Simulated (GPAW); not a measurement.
## TaC: equation of state with BLYP+D3

The system is TaC.

```
CELL_PARAMETERS angstrom
3.14380 0.00000 0.00000
1.57190 2.72261 0.00000
1.57190 0.90754 2.56690
ATOMIC_POSITIONS crystal
Ta 0.00000 0.00000 0.00000
C 0.50000 0.50000 0.50000
```

```yaml
Program: GPAW 26.7.0
Task: equation of state
Functional: BLYP
Dispersion: D3
Potentials_or_basis: PAW data sets generated in the run's folder for this functional
Cutoff: 800 eV
Basis: pw
k_mesh: 8 × 8 × 8
Occupations: fermi-dirac, width 0.05 eV
Spin: no spin polarisation
Eigensolver: davidson
Maxiter: 150
Eos_scales: "[0.94, 0.96, 0.98, 1.0, 1.02, 1.04, 1.06]"
```

* Equilibrium volume: 11.10 Å³/atom
* Bulk modulus: 325 GPa
* Pressure derivative of the bulk modulus: 4.1

Energy against volume, from the lowest point:
| volume (Å³/atom) | energy (meV/atom) |
| --- | --- |
| 10.326 | 61.08 |
| 10.546 | 29.77 |
| 10.766 | 9.85 |
| 10.985 | 0.29 |
| 11.205 | 0.00 |
| 11.425 | 8.13 |
| 11.645 | 23.87 |

Wall time 53 s on 1 thread of Intel(R) Xeon(R) 6975P-C (Granite Rapids), with other jobs on the host, peak memory 0.25 GiB.

Spin-orbit coupling is left out, which matters for the levels of Ta. Zero-point motion and thermal expansion aren't in these numbers.
